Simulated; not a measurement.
# As2S3: a ladder of calculations

Cell of run 1: a structure deposited in the COD.

Space group P2_1/c (No. 14); a = 4.2560, b = 9.5770, c = 12.1914 Å, β = 109.75°.

```
site  Wyckoff  site symmetry       x       y       z
 As1       4e              1  0.4019  0.1917  0.2647
 As5       4e              1  0.1260  0.3212  0.4868
  S9       4e              1  0.8934  0.1213  0.4015
 S13       4e              1  0.3373  0.3972  0.3474
 S17       4e              1  0.5634  0.2935  0.1223
```

One atom of each set is listed.

Relaxed positions (PBE, cell held):

As1 (0.4078, 0.1922, 0.2657)
As5 (0.1299, 0.3221, 0.4876)
S9 (0.9028, 0.1202, 0.3992)
S13 (0.3511, 0.4008, 0.3494)
S17 (0.5698, 0.2953, 0.1217)

All runs are DFT with the program (plane waves and PAW, scalar-relativistic unless spin–orbit coupling is named, Γ-centred meshes, Fermi–Dirac smearing where given) in this cell.

Run 1: PBE, atoms as given; 420 eV, 7×3×3 k-points, smearing 0.02 eV.
Run 2: PBE, atoms relaxed; 420 eV, 7×3×3 k-points, smearing 0.02 eV.
Run 3: r2SCAN, at the relaxed atoms; 500 eV, 7×3×3 k-points, smearing 0.02 eV.

```tsv
run	As1 V_zz (η)	As5 V_zz (η)	S9 V_zz (η)	S13 V_zz (η)
1	-16.13 (0.16)	-17.08 (0.09)	-17.64 (0.63)	-17.24 (0.56)
2	?	?	?	?
3	-17.17 (0.17)	-17.94 (0.11)	-18.17 (0.61)	-17.92 (0.53)
```

V_zz in 10²¹ V/m²; 4 of the 5 sets of like atoms are followed.

(1) Estimate the row of run 2.

Results:

(1) As1: -15.55 (0.19); As5: -16.30 (0.11); S9: -17.51 (0.61); S13: -17.35 (0.51). It lies nearest to run 1, from whose tensors on these sites it differs by 1.51 at most (largest principal value of the difference, on As1). Taken one at a time, the functional (r2SCAN with its higher cutoff) moves the tensors on these sites by up to 1.66 (largest principal value of the change, on As5), the positions of the atoms (as given or relaxed) by 1.51 (As1).

In runs 1, 3 the atoms aren't at the calculated equilibrium (largest force 0.33, 0.37 eV/Å).

Timing: 3 timed runs behind this (inputs of 20 atoms) took 1.8 to 5.2 min of wall time each, on one thread of Arm Neoverse V2. Launch command: `dft run input.yaml --threads 1 --pin off --max-ram 3072MiB --backend cpu --events-out ev --progress --plain --runs-dir out`. The hosts were shared, and the program was a development build.
